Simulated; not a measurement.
Here is a calculation.

Contents of input.yaml:

```yaml
crystal:
  lattice:
    - [3.435, 0.0, 0.0]
    - [0.0, 3.435, 0.0]
    - [0.0, 0.0, 3.435]
  atoms:
    - { symbol: Gd, position: [0.0, 0.0, 0.0], spin: 7.0 }
    - { symbol: Rh, position: [0.5, 0.5, 0.5], spin: 0.6 }
hamiltonian:
  xc: pbesol
  pseudopotentials: { kind: paw }
  dispersion: d3bjatm
magnetization:
  spin_polarized: true
kpoints:
  mp_grid: { grid: [8, 8, 8] }
scf:
  occupations: { method: fermi_dirac, width: 0.05 }
output:
  forces: true
  stress: true
  eigenvalues: true
  write_density: true
  write_potential: true
  elf: true
  volumetric_format: npy
relax:
  f_tol: 0.01
  max_steps: 40
  cell: { stress_tol: 0.05 }
```

Potentials or basis: built-in PAW.

The run is started by

```console
$ dft run input.yaml --threads 2 --pin off --max-ram 5632MiB --backend cpu --events-out ev --progress --plain --runs-dir out
```

Problem. Predict the relaxed cell.

Solution. a = 3.367 Å, b = 3.367 Å, c = 3.367 Å, α = 90.00°, β = 90.00°, γ = 90.00°.

Problem. What does it give for the band gap on the k mesh?

Solution. None (metal or under the smearing width).

Problem. Estimate the space group after relaxing (to 0.05 Å).

Solution. Pm-3m (No. 221).

Final structure:
```
CELL_PARAMETERS angstrom
3.36738 0.00000 0.00000
0.00000 3.36738 0.00000
0.00000 0.00000 3.36738
ATOMIC_POSITIONS crystal
Gd 0.00000 0.00000 0.00000
Rh 0.50000 0.50000 0.50000
```

Caveat: spin-orbit coupling is left out, which moves the levels of the heavy elements; without U or exact exchange the f levels are misplaced, which can shift volumes. The state reached can hang on the start; a lower one may exist.

Time and hardware: the run behind this (2 atoms in its input) took 5.8 s of wall time on 2 threads of AMD EPYC 9R45 (Zen 5), with a peak memory of 0.45 GiB. The host was shared with other jobs. The program was a development build.
